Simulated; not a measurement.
**Structure search for Mo₃Ir**

Computed with DFT PBE, scalar-relativistic, plane waves, PAW. All cells share a 420 eV cutoff and Γ-centred k meshes spaced at most about 0.3 Å⁻¹ (about 0.25 or finer for metals, 2π included). No spin polarisation.

The zero of energy is the elements' standard structures at the same level; no fitted shifts are applied.

All energies are static (0 K, no zero-point motion). Larger cells and other orderings weren't all tried, so the list isn't exhaustive. Spin–orbit coupling, which can matter for Ir, is left out.

Invented guesses and database cells were relaxed alike, and ends that match in structure were merged. ΔE counts from the first row. Coordination counts all near atoms (those within 1.25 times the shortest distance at each site; a plus sign parts nearer from farther groups; a slash parts the counts of unlike sites). The ends were matched against large subsets of the Crystallography Open Database and the Materials Project, so a missing match doesn't prove that a structure is unreported.

| # | reached from | type and space group | atoms | Å³/atom | coordination | ΔE (meV/atom) | gap on mesh (eV) | in databases |
| --- | --- | --- | --- | --- | --- | --- | --- | --- |
| 1 | a Materials Project cell | A15, Pm-3n (No. 223) | 8 | 15.5 | Mo 2+12, Ir 12 | 0 | 0.00 | Materials Project |
| 2 | Cu3Au (L1_2) type (Pm-3m) | Cu3Au (L1_2), Pm-3m (No. 221) | 4 | 15.5 | Mo 12, Ir 12 | 87 | 0.00 | no match |
| 3 | TiAl3 (D0_22) type (I4/mmm) | TiAl3 (D0_22), I4/mmm (No. 139) | 4 | 15.5 | Mo 12, Ir 12 | 127 | 0.00 | no match |
| 4 | Ni3Sn (D0_19) type (P6_3/mmc) | Ni3Sn (D0_19), P6_3/mmc (No. 194) | 8 | 15.5 | Mo 12, Ir 12 | 137 | 0.00 | no match |
| 5 | ordered superstructure of bcc | P4/mmm (No. 123) | 4 | 15.6 | Mo 14/8+6, Ir 14 | 210 | 0.00 | no match |
| 6 | Na3As type (P6_3/mmc) | Na3As, P6_3/mmc (No. 194) | 8 | 16.5 | Mo 3+6/11, Ir 5+6 | 342 | 0.00 | no match |
| 7 | random cell | I-4m2 (No. 119) | 4 | 20.0 | Mo 3+1/6+8, Ir 4+4 | 1510 | 0.00 | no match |

The lowest: Space group Pm-3n (No. 223), cubic, a = 4.990 Å. Mo is surrounded by 2 Mo at 2.49 Å, 4 Ir at 2.79 Å and 8 Mo at 3.06 Å; around Ir lie 12 Mo at 2.79 Å. Its energy over the elements is −0.10 eV/atom. It lies below the elements, which doesn't yet make it stable against other compounds or structures. Materials Project cells can be hypothetical, and an observed structure of this formula, if there is one, may be missing.

```
Mo Ir
1.0
     4.98971    0.00000    0.00000
     0.00000    4.98971    0.00000
     0.00000    0.00000    4.98971
Mo Ir
6 2
Direct
  0.50000 0.25000 0.00000
  0.50000 0.75000 0.00000
  0.25000 0.00000 0.50000
  0.75000 0.00000 0.50000
  0.00000 0.50000 0.25000
  0.00000 0.50000 0.75000
  0.50000 0.50000 0.50000
  0.00000 0.00000 0.00000
```

The second: Space group Pm-3m (No. 221), cubic, a = 3.954 Å. Mo has 4 Ir at 2.80 Å and 8 Mo at 2.80 Å; Ir is surrounded by 12 Mo at 2.80 Å. Counting all near atoms, the first has Mo 2+12, Ir 12 and the second has Mo 12, Ir 12. Cells relaxed within their symmetry can be saddle points.

```
Mo Ir
1.0
     3.95388    0.00000    0.00000
     0.00000    3.95388    0.00000
     0.00000    0.00000    3.95388
Mo Ir
3 1
Direct
  0.00000 0.50000 0.50000
  0.50000 0.00000 0.50000
  0.50000 0.50000 0.00000
  0.00000 0.00000 0.00000
```

Some types were kept out of the candidates beforehand, so the set may lack a known form.
